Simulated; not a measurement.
# Sr3SnO (P1): convergence with k mesh

Aim: find how far k mesh must go before the results for Sr3SnO settle, at PBE. This setting moves, with any that are tied to it; all else stays.

Program: an electronic-structure code. These are calculated values, not measurements. Logs are shortened: lines on timing, memory, paths and dates and some standing lists are left out, and cuts for length are marked.

## 1. The cell of the first run

The typed cell holds 5 atoms: a = 5.120 Å, b = 5.120 Å, c = 5.120 Å, α = 90.00°, β = 90.00°, γ = 90.00°.

The cell isn't the ideal one: atoms moved at random, drawn with an rms of 0.05 Å.

## 2. With k mesh 2 × 2 × 2

File input.yaml:

```yaml
crystal:
  lattice:
    - [5.12, 0.0, 0.0]
    - [0.0, 5.12, 0.0]
    - [0.0, 0.0, 5.12]
  atoms:
    - { symbol: Sn, position: [-0.000561, 0.003046, -0.017182] }
    - { symbol: Sr, position: [0.508105, 0.505713, -0.001312] }
    - { symbol: Sr, position: [0.500329, -0.006596, 0.49873] }
    - { symbol: Sr, position: [0.000696, 0.496625, 0.50116] }
    - { symbol: O, position: [0.503948, 0.505224, 0.500306] }
hamiltonian:
  xc: pbe
  pseudopotentials: { kind: nc, accuracy: standard }
kpoints:
  mp_grid: { grid: [2, 2, 2] }
scf:
  occupations: { method: gaussian, width: 0.1 }
output:
  forces: true
  stress: true
  eigenvalues: true
```

Potentials or basis: PseudoDojo standard (PBE files).

Run with:

```sh
$ dft run input.yaml --threads 2 --pin off --max-ram 5632MiB --backend cpu --events-out ev --progress --plain --runs-dir out
```

What it wrote:

```text
Warning: RAYON_NUM_THREADS=2 ignored (pool sized by the plan → 2); use --threads N
Engine: dft, x86_64-unknown-linux-gnu
Pseudopotentials: kind: nc
Pseudopotential: Sn, nc, valence charge 14, recommended cutoff 979.609905 eV (normal), Sn.nc.paw (PseudoDojo's, or run here from an input of PseudoDojo's; its table is named by hamiltonian.pseudopotentials.accuracy)
Pseudopotential: Sr, nc, valence charge 10, recommended cutoff 925.187132 eV (normal), Sr.nc.paw (PseudoDojo's, or run here from an input of PseudoDojo's; its table is named by hamiltonian.pseudopotentials.accuracy)
Pseudopotential: O, nc, valence charge 6, recommended cutoff 1142.878222 eV (normal), O.nc.paw (PseudoDojo's, or run here from an input of PseudoDojo's; its table is named by hamiltonian.pseudopotentials.accuracy)
Functional definition: PBE
  parameter kappa = 0.804
  parameter beta = 0.06672455060314922
  exchange = pbe_x(kappa = kappa, mu = beta*pi^2/3)
  correlation = pbe_c(beta = beta)
Crystal: 5 atoms, lattice volume = 134.218 Å³
Basis set: ecut = 1142.878222 eV, 11753 PW (Γ), exchange–correlation on 120×120×120 points (8 copies of the dense FFT grid, shifted against one another)
Bands: 30, of which v1, the nominal top of the filled ones, is band 25 counted from 1 (24 counted from 0)
Symmetry: 1 space group operations
Space group: P1 (ITA 1), of the structure as read, at distance tolerance 5.1e-5 Å
k-points: 8
Non-local potential: Sn, projectors of the file, l = 0: 2, l = 1: 2, l = 2: 2, l = 3: 2
Non-local potential: Sr, projectors of the file, l = 0: 2, l = 1: 2, l = 2: 2
Non-local potential: O, projectors of the file, l = 0: 2, l = 1: 2, l = 2: 1
Initial density: superposition of atomic densities (chi_scale 0.1, normalization cell, long waves kept (reshape's long-wave potential 0.00 eV rms))
Initial wavefunctions: pseudopotential atomic-orbital guess
Functional: x = pbe(κ = 0.804, μ = 0.2195149727645171), c = pbe(β = 0.06672455060314922)
SCF iter   1: F=—  HF=-5396.841967 eV  |F-HF|=—  |Δ(HF+E_count)|=         —  Δρ=9.41e-2  dr2=1.30e1  ethr=3.10e-3  ⟨swp⟩=8.5  Hψ=1381  notcnv=0
preconditioner: auto → Kerker (q_TF=auto, 2.314 Å⁻¹)  [metal: Δε(μ)=0.014 eV  Ē_g=14.975 eV  σ=0.100 eV  W_gap=0.08  n_scr=26 (ndim 8)  ℏωp=21.3 eV  f_vac=0.000  D(μ)=3.24/eV (n_scr^D=18)]
SCF iter   2: F=—  HF=-5394.742695 eV  |F-HF|=—  |Δ(HF+E_count)|=    2.10e0  Δρ=3.43e-2  dr2=1.25e0  ethr=3.10e-3  ⟨swp⟩=4.6  Hψ=656  notcnv=0  defer=7
SCF iter   3: F=—  HF=-5394.504547 eV  |F-HF|=—  |Δ(HF+E_count)|=   2.38e-1  Δρ=1.29e-2  dr2=2.88e-1  ethr=2.50e-3  ⟨swp⟩=2.1  Hψ=347  notcnv=0  defer=7
SCF iter   4: F=—  HF=-5394.483108 eV  |F-HF|=—  |Δ(HF+E_count)|=   2.14e-2  Δρ=4.69e-3  dr2=6.82e-2  ethr=5.76e-4  ⟨swp⟩=2.8  Hψ=449  notcnv=0  defer=7
SCF iter   5: F=—  HF=-5394.474080 eV  |F-HF|=—  |Δ(HF+E_count)|=   9.03e-3  Δρ=1.41e-3  dr2=8.20e-3  ethr=1.36e-4  ⟨swp⟩=2.0  Hψ=278  notcnv=0  defer=7
SCF iter   6: F=—  HF=-5394.472114 eV  |F-HF|=—  |Δ(HF+E_count)|=   1.97e-3  Δρ=5.90e-4  dr2=1.12e-3  ethr=1.64e-5  ⟨swp⟩=2.6  Hψ=414  notcnv=0  defer=7
SCF iter   7: F=—  HF=-5394.471922 eV  |F-HF|=—  |Δ(HF+E_count)|=   1.92e-4  Δρ=2.17e-4  dr2=1.26e-4  ethr=2.24e-6  ⟨swp⟩=2.1  Hψ=332  notcnv=0  defer=7
SCF iter   8: F=—  HF=-5394.471911 eV  |F-HF|=—  |Δ(HF+E_count)|=   1.08e-5  Δρ=1.06e-4  dr2=1.94e-5  ethr=2.53e-7  ⟨swp⟩=2.0  Hψ=419  notcnv=0  defer=7
SCF iter   9: F=—  HF=-5394.471821 eV  |F-HF|=—  |Δ(HF+E_count)|=   9.07e-5  Δρ=3.80e-5  dr2=3.48e-6  ethr=3.87e-8  ⟨swp⟩=2.0  Hψ=390  notcnv=0  defer=7
SCF iter  10: F=-5394.471820 eV  HF=-5394.471820 eV  |F-HF|=4.18e-9  |Δ(HF+E_count)|=   7.35e-7  Δρ=4.58e-6  dr2=3.44e-8  ethr=2.00e-10  ⟨swp⟩=13.1  Hψ=1673  notcnv=0
SCF 1 converged in 10 iterations: F = -5394.471820 eV  dr2 = 3.44e-8
SCF converged after 10 iterations
Free energy (F): -5394.471820 eV
Harris-Foulkes:  -5394.471820 eV  (|F-HF|=4.18e-9)
Internal energy: -5394.454950 eV  (E = F + TS)
E sigma→0 (E₀):  -5394.463385 eV
Entropy (-TS):   -0.016870 eV (-3.374 meV/atom)
Fermi energy:    9.639351 eV
--- Per-component energies (eV) ---
  E_band       = -345.739657
  E_kinetic    = 2330.384022
  E_local      = -3149.563613  (includes V_loc(G=0)·N_el)
  E_nonlocal   = -721.711538
  E_hartree    = 1086.720429
  E_xc         = -1401.661456
  E_vxc        = -978.286617  (∫ρ·V_xc dr)
  E_ewald      = -3538.622795
  E_smearing   = -0.016870  (= −TS)
  E_closure    = -0.000000  (closes the sum)
  Σ components = -5394.471820   (vs F -5394.471820, Δ=0.00e0)
--- Forces (eV/Å), atoms counted from 1 ---
  atom   1  Sn    -0.06250240     0.04678137    -0.17378511
  atom   2  Sr    -0.03251947    -0.13993326     0.05088075
  atom   3  Sr     0.01772989     0.24903943     0.11465625
  atom   4  Sr     0.10747390    -0.07840916     0.09920008
  atom   5  O     -0.03018633    -0.07746268    -0.09099114
  max |Σ_I F_I| component: 3.92e-5 eV/Å
--- Stress (GPa, compression-positive) ---
        1.643738      -0.011112       0.016724
       -0.011112       1.782691      -0.071438
        0.016724      -0.071438       1.247534
  P = ⅓ Tr σ = 1.5580 GPa (15.580 kbar)
--- Band table (eV; the first three rows and the last of 8) ---
  k-point 0: bands = ["-26.2956", "-26.1763", "-26.1554", "-10.9846", "-10.9835", "-10.9784", "-10.9729", "-10.9655", "-8.8507", "-8.6735", "-8.6675", "-8.5868", "-8.2292", "-8.2203", "-8.2179", "-8.0218", "-8.0143", "-8.0034", "2.3293", "6.0979", "6.1034", "6.1074", "9.3216", "9.4354", "9.6402", "9.6536", "9.7355", "10.2098", "10.2305", "10.2356"]
  k-point 1: bands = ["-26.2613", "-26.1888", "-26.1757", "-10.9888", "-10.9875", "-10.9767", "-10.9730", "-10.9685", "-9.5851", "-8.5562", "-8.5452", "-8.3940", "-8.2854", "-8.2653", "-8.2230", "-8.0918", "-8.0900", "-7.2532", "2.8995", "5.0632", "5.9739", "5.9832", "6.6493", "8.7331", "8.7361", "10.7197", "10.7387", "11.8590", "12.0240", "12.3624"]
  k-point 2: bands = ["-26.2518", "-26.2141", "-26.1598", "-10.9878", "-10.9848", "-10.9805", "-10.9768", "-10.9644", "-9.5875", "-8.5439", "-8.5424", "-8.3841", "-8.3004", "-8.2923", "-8.2304", "-8.0768", "-8.0722", "-7.2602", "2.8965", "5.0656", "5.9743", "5.9793", "6.6847", "8.7229", "8.7404", "10.7045", "10.7299", "11.8275", "12.0287", "12.3423"]
  k-point 7: bands = ["-26.2193", "-26.2137", "-26.1878", "-10.9848", "-10.9834", "-10.9757", "-10.9731", "-10.9626", "-10.4350", "-8.5918", "-8.5713", "-8.5689", "-8.0312", "-8.0109", "-8.0107", "-8.0070", "-7.9934", "-6.5848", "2.9597", "4.6944", "4.6967", "4.7010", "8.4828", "8.5154", "8.5171", "10.4695", "10.4745", "10.4928", "12.4441", "12.4495"]
```

Run time: 10 s. Hardware: 2 threads of Intel Xeon at 2.50GHz (Skylake/Cascade Lake), shared host; peak memory 0.63 GiB.

Results:

```
Free energy            : -5394.4718 eV
Pressure               : 1.6 GPa
Largest force          : 0.275 eV/Å
Band gap on the k mesh : none (metal or under the smearing width)
```

## 3. With k mesh 3 × 3 × 3

Edit input.yaml of step 2 so:

```diff
@@ -15,3 +15,3 @@
 kpoints:
-  mp_grid: { grid: [2, 2, 2] }
+  mp_grid: { grid: [3, 3, 3] }
 scf:
```

Potentials or basis: PseudoDojo standard (PBE files).

Run with:

```sh
$ dft run input.yaml --threads 2 --pin off --max-ram 5632MiB --backend cpu --events-out ev --progress --plain --runs-dir out
```

It took 25 s on 2 threads of Intel Xeon at 2.50GHz (Skylake/Cascade Lake), shared host; peak memory 0.61 GiB.

Results:

```yaml
Free_energy: -5395.1509 eV
Pressure: 1.4 GPa
Largest_force: 0.266 eV/Å
Band_gap_on_the_k_mesh: 0.02 eV, direct
```

## 4. With k mesh 4 × 4 × 4

Edit input.yaml of step 3 so:

```diff
@@ -15,3 +15,3 @@
 kpoints:
-  mp_grid: { grid: [3, 3, 3] }
+  mp_grid: { grid: [4, 4, 4] }
 scf:
```

Run with:

```sh
$ dft run input.yaml --threads 2 --pin off --max-ram 5632MiB --backend cpu --events-out ev --progress --plain --runs-dir out
```

Wall time 58 s (2 threads of Intel Xeon at 2.50GHz (Skylake/Cascade Lake), shared host); peak memory 0.78 GiB.

What came out:

```yaml
Free_energy: -5395.2157 eV
Pressure: 1.5 GPa
Largest_force: 0.272 eV/Å
Band_gap_on_the_k_mesh: 0.02 eV, direct
```

## 5. With k mesh 5 × 5 × 5

Edit input.yaml of step 4 so:

```diff
@@ -15,3 +15,3 @@
 kpoints:
-  mp_grid: { grid: [4, 4, 4] }
+  mp_grid: { grid: [5, 5, 5] }
 scf:
```

Run with:

```sh
$ dft run input.yaml --threads 2 --pin off --max-ram 5632MiB --backend cpu --events-out ev --progress --plain --runs-dir out
```

It took 1.7 min on 2 threads of Intel Xeon at 2.50GHz (Skylake/Cascade Lake), shared host; peak memory 1 GiB.

Results (log left out):

| Quantity | Value |
| --- | --- |
| Free energy | -5395.2390 eV |
| Pressure | 1.5 GPa |
| Largest force | 0.273 eV/Å |
| Band gap on the k mesh | none (metal or under the smearing width) |

## 6. With k mesh 6 × 6 × 6

Edit input.yaml of step 5 so:

```diff
@@ -15,3 +15,3 @@
 kpoints:
-  mp_grid: { grid: [5, 5, 5] }
+  mp_grid: { grid: [6, 6, 6] }
 scf:
```

Potentials or basis: PseudoDojo standard (PBE files).

Run with:

```sh
$ dft run input.yaml --threads 2 --pin off --max-ram 5632MiB --backend cpu --events-out ev --progress --plain --runs-dir out
```

It took 2.8 min on 2 threads of Intel Xeon at 2.50GHz (Skylake/Cascade Lake), shared host; peak memory 1.3 GiB.

The run converged. Its results:

```
Free energy            : -5395.2466 eV
Pressure               : 1.5 GPa
Largest force          : 0.274 eV/Å
Band gap on the k mesh : none (metal or under the smearing width)
```

## 7. With k mesh 7 × 7 × 7

Edit input.yaml of step 6 so:

```diff
@@ -15,3 +15,3 @@
 kpoints:
-  mp_grid: { grid: [6, 6, 6] }
+  mp_grid: { grid: [7, 7, 7] }
 scf:
```

Run with:

```sh
$ dft run input.yaml --threads 2 --pin off --max-ram 5632MiB --backend cpu --events-out ev --progress --plain --runs-dir out
```

It took 4.1 min on 2 threads of Intel Xeon at 2.50GHz (Skylake/Cascade Lake), shared host; peak memory 1.8 GiB.

Results (log left out):

```yaml
Free_energy: -5395.2504 eV
Pressure: 1.5 GPa
Largest_force: 0.275 eV/Å
Band_gap_on_the_k_mesh: none (metal or under the smearing width)
```

## 8. With k mesh 9 × 9 × 9

Edit input.yaml of step 7 so:

```diff
@@ -15,3 +15,3 @@
 kpoints:
-  mp_grid: { grid: [7, 7, 7] }
+  mp_grid: { grid: [9, 9, 9] }
 scf:
```

Run with:

```sh
$ dft run input.yaml --threads 2 --pin off --max-ram 5632MiB --backend cpu --events-out ev --progress --plain --runs-dir out
```

It took 9.3 min on 2 threads of Intel Xeon at 2.50GHz (Skylake/Cascade Lake), shared host; peak memory 3.2 GiB.

The run converged. Its results:

| Quantity | Value |
| --- | --- |
| Free energy | -5395.2535 eV |
| Pressure | 1.5 GPa |
| Largest force | 0.275 eV/Å |
| Band gap on the k mesh | none (metal or under the smearing width) |

## 9. Result

```tsv
k mesh	energy less the tightest run, at zero smearing (meV/atom)	pressure (GPa)	largest force (eV/Å)	SCF cycles	CPU time (s)	peak memory (GiB)
2 × 2 × 2	157.97	1.56	0.275	10	19	0.63
3 × 3 × 3	20.93	1.37	0.266	10	48	0.61
4 × 4 × 4	7.70	1.46	0.272	10	110	0.78
5 × 5 × 5	3.00	1.48	0.273	10	200	1
6 × 6 × 6	1.43	1.49	0.274	10	330	1.3
7 × 7 × 7	0.63	1.50	0.275	9	480	1.8
9 × 9 × 9	0.00	1.51	0.275	10	1100	3.2
```

Against the tightest run, the energy stays within 1 meV/atom from 7 × 7 × 7 on; the pressure stays within 0.1 GPa from 4 × 4 × 4 on; the largest force stays within 0.005 eV/Å from 4 × 4 × 4 on. Meshes of other sizes hit other points, so gaps and Fermi surfaces needn't settle smoothly. The tightest run that finished is the yardstick and may itself not be fully converged.
